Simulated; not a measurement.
# CsH: the effect of functional

Crystal: CsH.

```
CELL_PARAMETERS angstrom
0.00000 3.12292 3.12292
3.12292 0.00000 3.12292
3.12292 3.12292 0.00000
ATOMIC_POSITIONS crystal
Cs 0.00000 0.00000 0.00000
H 0.50000 0.50000 0.50000
```

The cell isn't the ideal one: volume scaled by 0.94.

Alike in all runs:

```yaml
Program: an electronic-structure code
Task: single point
Potentials_or_basis: built-in PAW
k_mesh: 7 × 7 × 7
Occupations: fermi-dirac, width 0.05 eV
Spin: no spin polarisation
```

| functional | cutoff | gap on the mesh (eV) | pressure (GPa) |
| --- | --- | --- | --- |
| LDA | 420 eV (not typed: the program's choice for these potentials) | 2.17 | -0.8 |
| PBEsol | 420 eV (not typed: the program's choice for these potentials) | ? | ? |
| r2SCAN | 500 eV (not typed: the program's choice for these potentials) | 2.85 | 0.7 |

Q: What does the run with functional PBEsol give?

A: gap on the mesh 2.34 eV; pressure 0.0 GPa.

Caveats: odd divisions of the mesh miss points on the zone boundary, where band edges often lie, so the gap on the mesh can be too wide; spin-orbit coupling is left out, which moves the levels of the heavy elements; the PAW data sets come from PBE, with cores solved anew for the run's functional, which leaves a small shift of forces and pressure.

A k mesh can miss the band edges.

Wall times with 2 atoms in the input: LDA single point, 0.56 s; PBEsol single point, 0.74 s; r2SCAN single point, 1.9 s. They ran on 2 threads of Arm Neoverse V2. Launch command: `dft run input.yaml --threads 2 --pin off --max-ram 5632MiB --backend cpu --events-out ev --progress --plain --runs-dir out`. This isn't a like-for-like benchmark. The hosts were shared with other jobs. The program was a development build.
